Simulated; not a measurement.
**In₂O₃, one structure, two calculations**

Cell: a COD entry, ions relaxed with PBE at fixed cell.

Space group R-3c:H (No. 167); a = 5.4870, c = 14.5100 Å, γ = 120.00°.

| site | Wyckoff | site symmetry | x | y | z |
| --- | --- | --- | --- | --- | --- |
| In | 12c | 3. | 0.0000 | 0.0000 | 0.8579 |
| O | 18e | .2 | 0.9626 | 0.3333 | 0.0833 |

One atom of each set is listed; the run and its k-mesh use a cell of 10 atoms with edges of 5.78, 5.78, 5.78 Å.

First run. Computed with an electronic-structure code: DFT, PBE, plane waves and PAW, scalar-relativistic, 420 eV cutoff, Γ-centred 7×7×7 k-points, Fermi–Dirac smearing 0.02 eV.

| site | V_zz (10²¹ V/m²) | η |
| --- | --- | --- |
| In | 4.81 | 0.00 |
| O | -4.41 | 0.56 |

Second run. The same atoms and settings, except that the functional is PBEsol.

(1) What does the second run give?

Results:

(1) 

```json
{"site": "In", "V_zz": "4.81", "η": "0.00", "change of V_zz": "0.00"}
{"site": "O", "V_zz": "-4.37", "η": "0.56", "change of V_zz": "+0.04"}
```

The largest change of V_zz is on O, from -4.41 to -4.37. In per cent, |V_zz| changes by 0 on In, -1 on O (all sites that start above 0.5).

For the first run: At this cell the PBE pressure is 8 GPa, so with PBE the cell would grow if it were relaxed. Without spin–orbit coupling (the program notes it for In) the gradients can shift by some per cent, and by up to a factor of two, as the program warns.
For the second run: Without spin–orbit coupling (the program notes it for In) the gradients can shift by some per cent, and by up to a factor of two, as the program warns.

Of two timed runs behind this (inputs of 10 atoms), the shorter took 6 s of wall time and the longer 12 s, on 4 threads of Arm Neoverse V2. Launch command: `dft run input.yaml --threads 4 --pin off --max-ram 8192MiB --backend cpu --events-out ev --progress --plain --runs-dir out`. The hosts were shared, so the times are rough. The program was a development build.
